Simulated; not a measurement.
Zn23FeS24: course of a relaxation

The calculation used DFT PBE, scalar-relativistic, plane waves, PAW. (420 eV cutoff, 2×2×2 k-mesh, shifted by half a step, Gaussian smearing of 0.01 eV, collinear spin)

What was changed: Fe on a Zn site (Wyckoff letter b), charge +1, atoms relaxed at the host's cell.

In a supercell of 48 atoms the defect feels its periodic images.

Command:

```bash
dft run input.yaml --threads 4 --pin off --max-ram 10240MiB --backend cpu --events-out ev --progress --plain --runs-dir out
```

Input:

```yaml
crystal:
  lattice:
    - [3.844066936, -6.658119241, -6.3046430652]
    - [-7.6881338722, 1.0e-10, -6.3046430652]
    - [3.8440669361, 6.658119241, -6.3046430652]
  atoms:
    - { symbol: Fe, position: [0.6670683352, 0.8337350019, 0.5004016686], spin: 4.0 }
    - { symbol: Zn, position: [0.3332099938, 0.4998766605, 0.1665433272] }
    - { symbol: Zn, position: [0.9997210324, 0.6666621745, 0.3335740706] }
    - { symbol: Zn, position: [0.5002407372, 0.1663876991, 0.3333288412] }
    - { symbol: Zn, position: [0.4999955078, 0.6669074039, 0.8330543658] }
    - { symbol: Zn, position: [0.1666004277, 0.3331869033, 0.4998702789] }
    - { symbol: Zn, position: [0.8329880831, 0.9999076998, 0.1668825112] }
    - { symbol: Zn, position: [0.1665202367, 0.8332036122, 0.9999337611] }
    - { symbol: Zn, position: [0.8332410332, 0.5002158445, 0.6663214165] }
    - { symbol: Zn, position: [0.6665369455, 0.3332670944, 0.99985357] }
    - { symbol: Zn, position: [0.3335491779, 0.9996547498, 0.6665743665] }
    - { symbol: Zn, position: [0.9998576689, 0.1665243355, 0.8331910022] }
    - { symbol: Zn, position: [0.6662644077, 0.5003887507, 0.3333161787] }
    - { symbol: Zn, position: [0.3332680545, 0.166502223, 0.9999448829] }
    - { symbol: Zn, position: [0.9998355563, 0.3332782162, 0.1666013879] }
    - { symbol: Zn, position: [0.4999828453, 0.8329310744, 0.1670554174] }
    - { symbol: Zn, position: [0.4999029176, 0.3333568058, 0.6665217408] }
    - { symbol: Zn, position: [0.1666901391, 0.9998550742, 0.333236251] }
    - { symbol: Zn, position: [0.8331884075, 0.6665695843, 1.0000234725] }
    - { symbol: Zn, position: [0.1666115495, 0.4999347212, 0.8331688896] }
    - { symbol: Zn, position: [0.8330174415, 0.1664428975, 0.4996342038] }
    - { symbol: Zn, position: [0.6663008705, 0.9996841081, 0.8331095642] }
    - { symbol: Zn, position: [0.333722084, 0.666649512, 0.499597741] }
    - { symbol: Zn, position: [0.9997762308, 0.8329675371, 0.6663507748] }
    - { symbol: S, position: [0.5431396018, 0.7098062685, 0.3764729352] }
    - { symbol: S, position: [0.2083712849, 0.3750379516, 0.0417046183] }
    - { symbol: S, position: [0.8750191807, 0.5417971336, 0.2085734458] }
    - { symbol: S, position: [0.3752401125, 0.0416858473, 0.2084638003] }
    - { symbol: S, position: [0.3751304669, 0.5419067791, 0.708352514] }
    - { symbol: S, position: [0.0416977245, 0.2083167143, 0.3750446791] }
    - { symbol: S, position: [0.7082560508, 0.8750763696, 0.0417705207] }
    - { symbol: S, position: [0.0416500476, 0.7083780125, 0.8750310579] }
    - { symbol: S, position: [0.708409703, 0.375103854, 0.5415893841] }
    - { symbol: S, position: [0.5417113458, 0.2083643912, 0.874983381] }
    - { symbol: S, position: [0.2084371873, 0.8749227175, 0.5417430363] }
    - { symbol: S, position: [0.8750276377, 0.0416943044, 0.708360971] }
    - { symbol: S, position: [0.5417457276, 0.3750967142, 0.2084509081] }
    - { symbol: S, position: [0.208484377, 0.0416802173, 0.8750276062] }
    - { symbol: S, position: [0.8750135506, 0.2083609395, 0.0418177103] }
    - { symbol: S, position: [0.3751175747, 0.7084123943, 0.0417633809] }
    - { symbol: S, position: [0.3751695406, 0.2083390374, 0.541759632] }
    - { symbol: S, position: [0.0416723707, 0.8750929654, 0.2085028739] }
    - { symbol: S, position: [0.7084262987, 0.5418362073, 0.875005704] }
    - { symbol: S, position: [0.0416942728, 0.3751510437, 0.7083468839] }
    - { symbol: S, position: [0.708021789, 0.0398252158, 0.3762192072] }
    - { symbol: S, position: [0.5428858739, 0.8746884557, 0.7064918825] }
    - { symbol: S, position: [0.2084300476, 0.5417842414, 0.3750790609] }
    - { symbol: S, position: [0.8731585491, 0.7095525405, 0.5413551224] }
  host:
    lattice:
      - [3.8440669361, 0.0, 0.0]
      - [-1.922033468, 3.3290596205, 0.0]
      - [0.0, 0.0, 6.3046430652]
    atoms:
      - { symbol: Zn, position: [0.3333333333, 0.6666666667, 0.0002666738] }
      - { symbol: Zn, position: [0.6666666667, 0.3333333333, 0.5002666738] }
      - { symbol: S, position: [0.3333333333, 0.6666666667, 0.3747333262] }
      - { symbol: S, position: [0.6666666667, 0.3333333333, 0.8747333262] }
total_charge: 1
basis:
  ecutwfc: 420
  xc_grid: 2
kpoints:
  mp_grid: { grid: [2, 2, 2], shift: [0.5, 0.5, 0.5] }
hamiltonian:
  xc: pbe
scf:
  occupations: { method: gaussian, width: 0.01 }
output:
  forces: true
  stress: false
  eigenvalues: true
  populations: true
  charged_corrections:
    defect_position: [0.66657778, 0.83324444, 0.49991111]
    epsilon: [[9.0008, 0.0, 0.0], [0.0, 9.0008, 0.0], [0.0, 0.0, 9.6063]]
  write_density: true
  write_potential: true
  elf: true
  volumetric_format: npy
magnetization:
  spin_polarized: true
relax:
  adjacent_minimum: "off"
  f_tol: 0.025
  max_steps: 45
```

F is the free energy.

Steps:

```csv
step,F − F(1) (eV),largest force component (eV/Å)
1,0.0000,0.518
2,-0.0690,0.269
3,-0.0983,0.016
4,-0.0983,0.015
```

Relaxed structure:

```cif
data_structure
_symmetry_space_group_name_H-M 'P 1'
_symmetry_Int_Tables_number 1
_cell_length_a 9.9426
_cell_length_b 9.9426
_cell_length_c 9.9426
_cell_angle_alpha 84.081
_cell_angle_beta 84.081
_cell_angle_gamma 84.081
_cell_volume 968.18
loop_
_atom_site_label
_atom_site_type_symbol
_atom_site_fract_x
_atom_site_fract_y
_atom_site_fract_z
_atom_site_occupancy
Fe1 Fe 0.66680 0.83347 0.50013 1
Zn1 Zn 0.33283 0.49949 0.16616 1
Zn2 Zn 0.00139 0.66671 0.33023 1
Zn3 Zn 0.49690 0.16805 0.33337 1
Zn4 Zn 0.50004 0.66357 0.83472 1
Zn5 Zn 0.16594 0.33324 0.49983 1
Zn6 Zn 0.83473 0.99870 0.16367 1
Zn7 Zn 0.16657 0.83317 0.99927 1
Zn8 Zn 0.83204 0.49700 0.66806 1
Zn9 Zn 0.66650 0.33261 0.99991 1
Zn10 Zn 0.33033 0.00140 0.66537 1
Zn11 Zn 0.00046 0.16713 0.83379 1
Zn12 Zn 0.66894 0.49785 0.33286 1
Zn13 Zn 0.33307 0.16694 0.99971 1
Zn14 Zn 0.00027 0.33304 0.16640 1
Zn15 Zn 0.49953 0.83561 0.16452 1
Zn16 Zn 0.49936 0.33304 0.66723 1
Zn17 Zn 0.16637 0.00056 0.33270 1
Zn18 Zn 0.83389 0.66603 0.99971 1
Zn19 Zn 0.16637 0.49973 0.83360 1
Zn20 Zn 0.83517 0.16743 0.50142 1
Zn21 Zn 0.66808 0.00183 0.83410 1
Zn22 Zn 0.33119 0.66619 0.50227 1
Zn23 Zn 0.00076 0.83475 0.66850 1
S1 S 0.54523 0.71189 0.37856 1
S2 S 0.20849 0.37515 0.04182 1
S3 S 0.87547 0.54193 0.20834 1
S4 S 0.37501 0.04214 0.20860 1
S5 S 0.37527 0.54168 0.70881 1
S6 S 0.04136 0.20828 0.37483 1
S7 S 0.70819 0.87444 0.04101 1
S8 S 0.04162 0.70817 0.87469 1
S9 S 0.70777 0.37434 0.54152 1
S10 S 0.54150 0.20803 0.87495 1
S11 S 0.20767 0.87486 0.54111 1
S12 S 0.87550 0.04217 0.70883 1
S13 S 0.54221 0.37543 0.20920 1
S14 S 0.20925 0.04133 0.87473 1
S15 S 0.87466 0.20806 0.04259 1
S16 S 0.37587 0.70888 0.04210 1
S17 S 0.37473 0.20857 0.54194 1
S18 S 0.04191 0.87528 0.20807 1
S19 S 0.70861 0.54140 0.87524 1
S20 S 0.04140 0.37592 0.70800 1
S21 S 0.70742 0.03682 0.37775 1
S22 S 0.54442 0.87409 0.70349 1
S23 S 0.20876 0.54253 0.37554 1
S24 S 0.87015 0.71109 0.54075 1
```

The run converged. The run took 2 min on 4 threads of Intel(R) Xeon(R) 6975P-C (Granite Rapids), on a shared host, peak memory 4.8 GiB.